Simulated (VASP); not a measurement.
The system is LiPt.

```
CELL_PARAMETERS angstrom
2.72800 0.00000 0.00000
-1.36400 2.36252 0.00000
0.00000 0.00000 4.22600
ATOMIC_POSITIONS crystal
Pt 0.66667 0.33333 0.00000
Li 0.00000 0.00000 0.50000
```

| Quantity | Value |
| --- | --- |
| Program | VASP 6.6.1 |
| Task | single point |
| Functional | PBE |
| Potentials or basis | VASP PAW PBE potentials, release 64 (Pt, Li_sv) |
| Cutoff | 520 eV |
| k mesh | 11 × 11 × 6 |
| Occupations | fermi-dirac, width 0.05 eV |
| Spin | no spin polarisation |

On this cell: largest force under 0.003 eV/Å; band gap on the k mesh none (metal or under the smearing width).

The same run follows on a disturbed copy (atoms moved at random, drawn with an rms of 0.05 Å):

```
Pt Li
1.0
     2.72800    0.00000    0.00000
    -1.36400    2.36252    0.00000
     0.00000    0.00000    4.22600
Pt Li
1 1
Direct
  0.67430 0.32913 0.01023
  0.99739 0.98897 0.48703
```

Problem. What changes?

Solution. The energy (extrapolated to zero smearing) moves by +10.9 meV/atom; largest force 0.443 eV/Å; band gap on the k mesh none (metal or under the smearing width).

Forces on the atoms (eV/Å):
```
Pt  -0.017 -0.015 -0.442
Li   0.017  0.015  0.442
```

Run times: of two timed runs behind this (PBE single point; inputs of 2 atoms), the shorter took 13 s of wall time and the longer 60 s, on one MPI rank of AMD EPYC 9R45 (Zen 5). Launch command: `mpirun -np 1 vasp_std > vasp.out`. The hosts were shared with other jobs, which can slow a run.
